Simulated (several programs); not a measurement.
PNO (I2_12_12_1) from semi-empirical methods to plane-wave DFT

PNO (I2_12_12_1) from a database structure, relaxed with r2SCAN in the unnamed code, was computed with several methods. The symmetry is I2_12_12_1 (No. 24, orthorhombic); a = 4.446 Å, b = 4.772 Å, c = 7.024 Å in the conventional setting, 12.42 Å³ an atom. Around P lie 2 N at 1.56 Å and 2 O at 1.60 Å; around N lie 2 P at 1.56 Å; around O lie 2 P at 1.60 Å. No spin polarisation and no zero-point or thermal motion.

```xyz
6
Lattice="-2.2228 2.3861 3.5122 2.2228 -2.3861 3.5122 2.2228 2.3861 -3.5122" Properties=species:S:1:pos:R:3 pbc="T T T"
P     2.2228    1.1930    2.5354
P     0.0000    1.1930    4.4890
N     0.6428    0.0000    5.2683
N     1.5801    0.0000    1.7561
O     1.1114    1.7913    3.5122
O     1.1114    2.9808    0.0000
```

Gaps and times are for a single point on this cell; volume and bulk modulus come from each method's own relaxation or energy curve at fixed shape, which is too stiff where a cell has free coordinates or axes. Times are rough, from shared hosts (AMD EPYC 9R45 96-Core Processor; Arm Neoverse V2), and each method has its own mesh and cell size. A double dagger marks a value from a curve with shape and coordinates held. PM6 (MOPAC), PM7 (MOPAC), GFN1-xTB (tblite), GFN2-xTB (tblite) treat a cluster of cells at its zone centre, which samples few k points: where these miss a band edge, the gap comes out too large for that reason alone. Gaps from k meshes are read at a limited set of points (mesh, symmetry points, PBE's band edges), so each method's own least gap may be somewhat smaller. xTB and the PM methods were fitted mostly to molecules, and can miss a solid's gap by electronvolts. Minimal bases can be far off for gaps. Times of the plane-wave rungs are withheld (a dash), since they come from other jobs, hosts and meshes; the meshes of hybrids and Hartree-Fock don't converge their gaps to the digits shown. GLLB-SC's gap includes the derivative discontinuity. d marks a direct gap, i an indirect one (no mark: not told apart), a dash a value that wasn't computed or didn't pass its checks.

| method | kind | gap (eV) | own volume (Å³/atom) | bulk modulus (GPa) | atoms computed | processor time |
| --- | --- | --- | --- | --- | --- | --- |
| PBEsol | semilocal | – | 12.59 | – | 6 | – |
| light PBE (260 eV, its own mesh) | light plane-wave | 5.23 i | – | – | 6 | 1.2 s |
| non-self-consistent DFTB (CP2K) | tight binding | 5.97 i | – | – | 6 | – |
| GFN1-xTB (tblite) | tight binding | 6.52 | 13.45‡ | 163‡ | cluster | – |
| GFN2-xTB (tblite) | tight binding | 5.72 | 12.97‡ | 192‡ | cluster | – |
| PBE | semilocal | 5.25 i | 12.98 | 186‡ | 6 | – |
| PM6 (MOPAC) | semi-empirical | 4.43 | – | – | cluster | – |
| r2SCAN | semilocal | 5.81 i | 12.42 | 212‡ | 6 | – |
| PBE/SZV (CP2K) | small basis | 4.55 i | – | – | 6 | – |
| LDA | semilocal | 5.05 i | 12.22 | – | 6 | – |
| PM7 (MOPAC) | semi-empirical | 6.41 | 12.61‡ | 194‡ | cluster | – |
| PBE/DZVP (CP2K) | small basis | 5.23 i | 12.86‡ | 182‡ | 6 | – |
| GLLB-SC (GPAW) | model potential | 8.05 | – | – | 6 | – |
| PBE0 | hybrid | 7.51 i | – | – | 6 | – |
| HSE06 | hybrid | 6.74 i | – | – | 6 | – |
| r2SCAN0 | hybrid | 7.84 i | – | – | 6 | – |
| DDH-PBE0 | hybrid | 8.10 i | – | – | 6 | – |

Against HSE06 (6.74 eV) the nearest gap at the points sampled is that of GFN1-xTB (tblite) (-0.22 eV) and the farthest that of PM6 (MOPAC) (-2.31 eV). HSE06 is only a yardstick of convenience: for gaps this wide it usually falls short of measured ones, so a larger value can be the better one.

Volumes against r2SCAN's: PBEsol +1.4 %, PBE +4.5 %, LDA -1.6 %.
